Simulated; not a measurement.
A run of the program:

input.yaml

```yaml
crystal:
  lattice:
    - [3.8417188846, 0.0, 0.0]
    - [-1.9208594423, 3.3270261483, 0.0]
    - [0.0, 0.0, 6.33293273]
  atoms:
    - { symbol: Ga, position: [0.3333333333, 0.6666666667, 5.449e-05] }
    - { symbol: Ga, position: [0.6666666667, 0.3333333333, 0.50005449] }
    - { symbol: P, position: [0.3333333333, 0.6666666667, 0.37394551] }
    - { symbol: P, position: [0.6666666667, 0.3333333333, 0.87394551] }
kpoints:
  mp_grid: { grid: [8, 8, 4] }
scf:
  occupations: { method: fermi_dirac, width: 0.05 }
hamiltonian:
  xc: pbesol
  pseudopotentials: { kind: all_electron, lapw: { basis_error: 0.002 } }
output:
  forces: true
  stress: true
relax:
  f_tol: 0.02
  max_steps: 60
  cell: { p_target: 20 }
```

Potentials or basis: all-electron LAPW, scalar-relativistic.

Launch:

```console
$ dft run input.yaml --threads 2 --pin off --max-ram 8192MiB --backend cpu --events-out ev --progress --plain --runs-dir out
```

Hardware: 2 threads of Arm Neoverse V2 (shared host).

Estimate the wall time of this run.

Wall time 84 s on 2 threads of Arm Neoverse V2 (shared host), peak memory 0.4 GiB. Counts: scf iterations 35, plane waves 833, k points 30, bands 41, ion steps 7.
